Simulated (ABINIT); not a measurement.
The system is LaTe.

```
CELL_PARAMETERS angstrom
0.00000 3.21800 3.21800
3.21800 0.00000 3.21800
3.21800 3.21800 0.00000
ATOMIC_POSITIONS crystal
La 0.00000 0.00000 0.00000
Te 0.50000 0.50000 0.50000
```

```yaml
Program: ABINIT 10.8.3 (patched build)
Task: relaxation of cell and atoms
Functional: LDA
Potentials_or_basis: JTH PAW LDA v2.0
Cutoff: 544 eV
k_mesh: 5 × 5 × 5
Occupations: fermi-dirac, width 0.05 eV
Spin: no spin polarisation
```

At the start: pressure -2.6 GPa; volume 33.32 Å³/atom.

**Question.** How do energy, volume and symmetry change on relaxing?

**Answer.** Over 5 steps the energy falls by 11.6 meV/atom and the volume is 31.93 Å³/atom (-4.2 %); space group Fm-3m (No. 225, to 0.05 Å).

The path:
| step | energy change (eV) | largest force (eV/Å) | pressure (GPa) | volume (Å³) |
| --- | --- | --- | --- | --- |
| 1 | 0.0000 | 0.0000 | -2.56 | 66.65 |
| 2 | -0.0076 | 0.0000 | -2.13 | 66.13 |
| 3 | -0.0232 | 0.0000 | 0.16 | 63.70 |
| 4 | -0.0233 | 0.0000 | -0.01 | 63.86 |
| 5 | -0.0233 | 0.0000 | 0.00 | 63.85 |

Final structure:
```yaml
crystal:
  lattice:
    - [0.00000, 3.17235, 3.17235]
    - [3.17235, 0.00000, 3.17235]
    - [3.17235, 3.17235, 0.00000]
  atoms:
    - { symbol: La, position: [0.00000, 0.00000, 0.00000] }
    - { symbol: Te, position: [0.50000, 0.50000, 0.50000] }
```

Time and hardware: the LDA cell relaxation behind this (2 atoms in its input) took 51 s on one thread of Arm Neoverse V2. The command was `abinit run.abi > log 2>&1`. The host was shared with other jobs, which can slow a run.
